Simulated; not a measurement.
Runs of the program on Fe. The structure is hexagonal, space group P6_3/mmc (No. 194). The conventional cell has a = 2.434 Å, b = 2.434 Å, c = 3.842 Å, α = 90.00°, β = 90.00°, γ = 120.00°. Fe (site symmetry -6m2) has 12 Fe at 2.38 to 2.43 Å as nearest neighbours. This isn't the form of Fe at room conditions, which is bcc.

```tsv
spin	fixed moment (μB)	pressure (GPa)	moment (μB)
collinear, ferromagnetic start	4.5	39.2	4.50
collinear, ferromagnetic start	1.5	(a)	1.50
collinear, ferromagnetic start	6.0	67.8	6.00
collinear, ferromagnetic start	12.0	352.0	12.00
collinear, program default start	0.0	-1.3	0.00
```

Alike in all rows: task single point; level PBEsol; potentials or basis built-in PAW; cell as given; k mesh 10 × 10 × 6; cutoff (eV) 420; smearing fermi-dirac 0.05 eV.

Task: Estimate the missing entries.

Result: (a) 4.2.

Caveats: the total moment is fixed, so each spin has its own Fermi level; the PAW data sets come from PBE, with cores solved anew for the run's functional, which leaves a small shift of forces and pressure; the thresholds are loose for stress; the pressure on the cell as given is tens of GPa (some runs).

Timing: 5 timed runs behind this (PBEsol single point; inputs of 2 atoms) needed 1.8 to 2.6 s of wall time each (median 2.2 s), on 2 threads of Arm Neoverse V1. Launch command: `dft run input.yaml --threads 2 --pin off --max-ram 5632MiB --backend cpu --events-out ev --progress --plain --runs-dir out`. The hosts were shared, and the program was a development build.
